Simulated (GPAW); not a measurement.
Here is a GPAW 26.7.0 calculation.

run.py

```python
from ase import Atoms
from ase.dft.bandgap import bandgap
from ase.io import write
from ase.units import GPa
from gpaw import GPAW, PW

atoms = Atoms(['Ce', 'Ag'],
              cell=[[3.739, 0.0, 0.0],
                    [0.0, 3.739, 0.0],
                    [0.0, 0.0, 3.811]],
              scaled_positions=[[0.5, 0.5, 0.5],
                                [0.0, 0.0, 0.0]],
              pbc=True)
atoms.set_initial_magnetic_moments([1.0, 0.0])

calc = GPAW(mode=PW(800),
            xc='PBE',
            kpts={'size': (7, 7, 7), 'gamma': True},
            occupations={'name': 'fermi-dirac', 'width': 0.05},
            nbands=30,
            convergence={'density': 1e-05, 'energy': 1e-05},
            maxiter=150,
            txt='gpaw.txt')
atoms.calc = calc
energy = atoms.get_potential_energy()
forces = atoms.get_forces()
stress = atoms.get_stress()
calc.write('gs.gpw')
write('result.traj', atoms)
print(f'Energy: {energy:.6f} eV')
print('Forces (eV/A):')
print(forces.round(4))
print('Stress (GPa):', (stress / GPa).round(3))
print('Moments:', calc.get_magnetic_moments().round(3))
print('Fermi level:', round(calc.get_fermi_level(), 4), 'eV')
print(f'Gap: {bandgap(calc)[0]:.4f} eV, direct: {bandgap(calc, direct=True)[0]:.4f} eV')
```

Potentials or basis: GPAW PAW data sets (gpaw-data 1.2.1), pw.

The run is started by

```console
$ OMP_NUM_THREADS=1 python run.py
```

(1) Predict the net moment.

(2) What does it give for the band gap on the k mesh?

(3) Predict the site moments.

(4) What does it give for the pressure?

Answers

(1) 1.35 μB per cell.

(2) none (metal or under the smearing width).

(3) Ce +0.93; Ag +0.03 μB.

(4) -1.0 GPa.

Caveat: one-centre terms of the f shell are cut off; the magnetic or orbital state may not be the lowest; spin-orbit coupling is left out, which moves the levels of the heavy elements; without U or exact exchange the f levels are misplaced, which can close gaps and shift moments and volumes.

Timing: the PBE single point behind this (2 atoms in its input) needed 3.7 min of wall time on one thread of Arm Neoverse V2. The host was shared with other jobs, which can slow a run.
